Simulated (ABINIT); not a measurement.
Runs of ABINIT 10.8.3 (patched build) on SnS. Symmetry: Cmcm, No. 63, orthorhombic system. The conventional cell has a = 4.148 Å, b = 11.480 Å, c = 4.177 Å, α = 90.00°, β = 90.00°, γ = 90.00°. Sn (site symmetry m2m) is surrounded by 5 S at 2.63 to 2.96 Å. Around S (site symmetry m2m) lie 5 Sn at 2.63 to 2.96 Å. Measurements of this composition are mostly on another form, of space group No. 62.

```csv
task,level,potentials or basis,k mesh,cutoff (eV),fine-grid cutoff,mesh quality,gap on the mesh (eV),pressure (GPa),largest force (eV/Å)
single point,r2SCAN,JTH PAW PBE v2.0,3 × 3 × 3,653,1251.72 eV,coarse,1.35,(c),(d)
band structure,LDA,JTH PAW LDA v2.0 sp,7 × 7 × 7,544,1088.46 eV,not flagged,0.79,-5.8,0.52
single point,PBEsol,JTH PAW PBE v2.0,6 × 6 × 6,544,1088.46 eV,not flagged,0.59,-,0.48
single point,PBEsol,JTH PAW PBE v2.0,3 × 3 × 3,544,1088.46 eV,coarse,(b),-,0.51
single point,LDA,JTH PAW LDA v2.0,4 × 4 × 4,544,1088.46 eV,not flagged,0.77,-,0.58
single point,LDA,JTH PAW LDA v2.0,3 × 3 × 3,544,1088.46 eV,coarse,(a),-,0.58
single point,PBEsol,JTH PAW PBE v2.0,4 × 4 × 4,544,1088.46 eV,not flagged,0.76,-,0.51
single point,LDA,JTH PAW LDA v2.0,6 × 6 × 6,544,1088.46 eV,not flagged,0.57,-,0.56
```

Alike in all rows: no spin polarisation; cell as given; smearing fermi-dirac 0.05 eV.

Question: Estimate the missing entries.

Answer: (a) 1.04; (b) 1.05; (c) -2.5; (d) 0.62.

Caveats: some runs use coarse meshes; spin-orbit coupling is left out, which moves the levels of the heavy elements; the cell was measured hot, at 905 K; the PAW data sets were made with another functional, which shifts forces and pressure a little (some runs); an odd mesh through Γ misses points on the zone boundary, where band edges often lie (some runs); this set keeps more shells in the core, which shifts pressures and gaps (some runs); the mesh misses the band edges, which the band path finds closer together (some runs).

A k mesh can miss the band edges, and the runs leave out spin-orbit coupling on Sn.

The runs don't all hold the same shells in valence.

Runs at the PBE level aren't shown here.

Wall-clock times with 4 atoms in the input: LDA single point (3 runs), 22 s to 2.3 min each; PBEsol single point (3 runs), 32 s to 2.4 min each; r2SCAN single point, 1.9 min; LDA band structure, 3.8 min. They ran on one thread of Arm Neoverse V1. Launch command: `abinit run.abi > log 2>&1`. This isn't a like-for-like benchmark. The hosts were shared, so the times are rough.
